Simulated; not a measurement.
The system is Cu2O (Cuprite).

```xyz
6
Lattice="4.2600 0.0000 0.0000 0.0000 4.2600 0.0000 0.0000 0.0000 4.2600" Properties=species:S:1:pos:R:3 pbc="T T T"
Cu    3.1950    1.0650    3.1950
Cu    3.1950    3.1950    1.0650
Cu    1.0650    3.1950    3.1950
Cu    1.0650    1.0650    1.0650
O     2.1300    2.1300    2.1300
O     0.0000    0.0000    0.0000
```

| Property | Result |
| --- | --- |
| Program | unnamed code |
| Task | relaxation of cell and atoms |
| Functional | PBEsol |
| Dispersion | D3(BJ) |
| Potentials or basis | built-in PAW |
| Cutoff | 420 eV (not typed: the program's choice for these potentials) |
| k mesh | 6 × 6 × 6 |
| Occupations | fermi-dirac, width 0.05 eV |
| Spin | no spin polarisation |

At the start: volume 12.88 Å³/atom.

Task: Where does the relaxation end?

Result: It ends after 7 steps and the volume is 12.21 Å³/atom (-5.2 %); space group Pn-3m (No. 224, to 0.05 Å).

The path:
```tsv
step	energy change (eV)	largest force (eV/Å)	volume (Å³)
1	0.0000	0.0000	77.31
2	-0.0679	0.0000	75.36
3	-0.0968	0.0000	73.17
4	-0.0965	0.0000	73.36
5	-0.0882	0.0000	73.36
6	-0.0885	0.0000	73.28
7	-0.0883	0.0000	73.28
```

Final structure:
```xyz
6
Lattice="4.1846 0.0000 0.0000 0.0000 4.1846 0.0000 0.0000 0.0000 4.1846" Properties=species:S:1:pos:R:3 pbc="T T T"
Cu    3.1384    1.0461    3.1384
Cu    3.1384    3.1384    1.0461
Cu    1.0461    3.1384    3.1384
Cu    1.0461    1.0461    1.0461
O     2.0923    2.0923    2.0923
O     0.0000    0.0000    0.0000
```

Caveat: the plane-wave basis is chosen anew once the cell has moved, so the energies of steps on either side of that aren't comparable; the pressure holds a Pulay correction of +0.4 GPa for the finite cutoff; the PAW data sets come from PBE, with cores solved anew for the run's functional, which leaves a small shift of forces and pressure.

Cost: the PBEsol+D3(BJ) cell relaxation behind this (6 atoms in its input) needed 29 s of wall time on 2 threads of Intel Xeon at 2.5 GHz (Skylake/Cascade Lake), with a peak memory of 0.42 GiB. The command was `dft run input.yaml --threads 2 --pin off --max-ram 5632MiB --backend cpu --events-out ev --progress --plain --runs-dir out`. The host was shared with other jobs. The program was a development build.
